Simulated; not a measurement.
**CrAgO2: the effect of functional**

CrAgO2:

```
CELL_PARAMETERS angstrom
1.46203 0.84410 6.04405
-1.46203 0.84410 6.04405
0.00000 -1.68821 6.04405
ATOMIC_POSITIONS crystal
Ag 0.00000 0.00000 0.00000
Cr 0.50000 0.50000 0.50000
O 0.88810 0.88810 0.88810
O 0.11190 0.11190 0.11190
```

The cell isn't the ideal one: volume scaled by 0.94.

Alike in all runs:

| Property | Result |
| --- | --- |
| Program | unnamed code |
| Task | single point |
| Potentials or basis | all-electron LAPW, scalar-relativistic |
| Basis error allowed | 0.002 eV/atom |
| k mesh | 10 × 10 × 10 |
| Occupations | fermi-dirac, width 0.05 eV |
| Spin | collinear spin, ferromagnetic start |
| Starting moments | [0.0, 3.0, 0.0, 0.0] μB |

```tsv
functional	cutoff	gap on the mesh (eV)	pressure (GPa)	largest force (eV/Å)
LDA	389 eV (chosen from the basis error)	?	?	?
PBEsol	389 eV (chosen from the basis error)	0.51	8.4	0.42
r2SCAN	390 eV (chosen from the basis error)	1.47	12.9	0.30
```

What does the run with functional LDA give?

gap on the mesh 0.33 eV; pressure 1.5 GPa; largest force 0.52 eV/Å.

Caveats: a cell with one magnetic atom can't hold antiferromagnetic order, which such compounds often take.

A k mesh can miss the band edges.

Wall time of the runs with 4 atoms in the input: PBEsol single point, 60 s; LDA single point, 68 s; r2SCAN single point, 94 s. They ran on 4 threads of Intel Xeon at 2.7 GHz. Each time covers all that its run computed. The hosts were shared, so the times are rough. The program was a development build.
